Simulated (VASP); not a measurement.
Runs of VASP 6.6.1 on ErAs. Symmetry: Fm-3m, No. 225, cubic system. The conventional cell has a = 5.732 Å, b = 5.732 Å, c = 5.732 Å, α = 90.00°, β = 90.00°, γ = 90.00°. Er (site symmetry m-3m) is surrounded by 6 As at 2.87 Å. Around As (site symmetry m-3m) lie 6 Er at 2.87 Å. 

| task | level | potentials or basis | spin | U | fixed moment (μB) | cell | k mesh | cutoff (eV) | smearing | LDAUTYPE | hund's J | gap on the mesh (eV) | pressure (GPa) | moment (μB) |
| --- | --- | --- | --- | --- | --- | --- | --- | --- | --- | --- | --- | --- | --- | --- |
| single point | LDA | VASP PAW PBE potentials, release 64 (Er_3, As_d), 4f in core | collinear, ferromagnetic start | - | - | as given | 8 × 8 × 8 | 600 | gaussian 0.05 eV | - | - | none | -4.6 | 0.00 |
| band structure | BLYP+D3(BJ) | VASP PAW PBE potentials, release 64 (Er_3, As), 4f in core | collinear, ferromagnetic start | - | 2 | as given | 8 × 8 × 8 | 520 | gaussian 0.1 eV | - | - | - | (a) | 2.00 |
| electric field gradients | PBEsol | VASP PAW PBE potentials, release 64 (Er_3, As), 4f in core | non-collinear, ferromagnetic start, SOC | - | - | cell strained at random at fixed volume | 6 × 6 × 6 | 520 | tetrahedron | - | - | - | -1.5 | 0.00 |
| single point | PBE | VASP PAW PBE potentials, release 64 (Er_3, As_d), 4f in core | collinear, ferromagnetic start | - | - | as given | 8 × 8 × 8 | 600 | gaussian 0.05 eV | - | - | none | 1.3 | 0.00 |
| density of states | PBE+D3+U | VASP PAW PBE potentials, release 64 (Er_3, As_d), 4f in core | collinear, ferromagnetic start | Er f U = 4 eV, J = 1.0 eV | - | as given | 8 × 8 × 8 | 600 | fermi-dirac 0.1 eV | 1 | 1 | none | -0.7 | 0.00 |

Task: Fill in the values left out.

Result: (a) 2.4.

Caveats: the magnetic or orbital state may not be the lowest; the 4f electrons are frozen in the core as for a trivalent ion, so they carry no moment and show no levels; spin-orbit coupling is left out, which moves the levels of the heavy elements (some runs); the PAW data sets were made with another functional, which shifts forces and pressure a little (some runs); the total moment is fixed, so each spin has its own Fermi level (some runs); ASE's xc='lda' writes no GGA tag, so the PBE potentials set the functional and the run is PBE (some runs); U is put on an f shell that these potentials keep in the core, so it has next to no effect (some runs).

A k mesh can miss the band edges, and rows without SOC leave out spin-orbit coupling on As, Er.

A gap of «none» marks a metal or a gap under the smearing width.

The runs don't all hold the same shells in valence.

Time and hardware: 5 timed runs behind this (inputs of 2 atoms) took 38 s to 7.5 min of wall time each (median 44 s), on one MPI rank of Intel Xeon 6975P-C (Granite Rapids). For example: LDA single point (2 runs), 42 to 44 s each; BLYP+D3(BJ) band structure, 65 s. Launch command of the longest: `mpirun -np 1 vasp_ncl > vasp.out`. Each time covers all that its run computed. The hosts were shared, so the times are rough.
